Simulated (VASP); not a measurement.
Write the native input for VASP 6.6.1 that does the following.

| Item | Value |
| --- | --- |
| Task | single point |
| Functional | PBE |
| Potentials or basis | VASP PAW PBE potentials, release 64 (Cd_GW, O_GW) |
| Cutoff | 450 eV |
| k mesh | 5 × 5 × 5 |
| Occupations | gaussian, width 0.02 eV |
| Spin | no spin polarisation |
| Further INCAR settings | ALGO = Fast; EDIFF = 1e-07 |

The structure of CdO (Monteponite) lies in POSCAR:

```
CdO
1.0
    0.0000000000      2.3495000000      2.3495000000
    2.3495000000      0.0000000000      2.3495000000
    2.3495000000      2.3495000000      0.0000000000
Cd O
1 1
Direct
    0.0000000000      0.0000000000      0.0000000000
    0.5000000000      0.5000000000      0.5000000000
```

These files were run (other wordings do the same):

INCAR

```
PREC     = Accurate       # precision mode
ENCUT    = 450            # plane-wave cutoff, eV
EDIFF    = 1E-7           # SCF threshold, eV
ISMEAR   = 0              # smearing method
SIGMA    = 0.02           # smearing width, eV
LREAL    = False          # projectors in reciprocal space
LASPH    = True           # aspherical terms in the spheres
NELM     = 100            # most SCF steps
ALGO     = Fast           # electronic algorithm
ISIF     = 2              # what is computed and relaxed
LWAVE    = False          # write WAVECAR
LCHARG   = True           # write CHGCAR
GGA      = PE             # functional
LELF     = True           # ELF
LVHAR    = True
```

KPOINTS

```
regular mesh
0
Gamma
  5 5 5
```

Potentials or basis: VASP PAW PBE potentials, release 64 (Cd_GW, O_GW).

Run with:

```sh
$ cat potpaw_PBE.64/Cd_GW/POTCAR potpaw_PBE.64/O_GW/POTCAR > POTCAR
$ mpirun -np 1 vasp_std > vasp.out
```

It gave:

```
Band gap on the k mesh : none (metal or under the smearing width)
```

Caveat: the k mesh is coarse (spacing up to 0.46 Å⁻¹), so the values aren't converged; this crystal is a semiconductor, whose small gap the functional closes, so the metal is an error of the method.

It took 6.2 s on 1 thread of Intel(R) Xeon(R) Platinum 8488C (Sapphire Rapids), with other jobs on the host, peak memory 0.14 GiB.
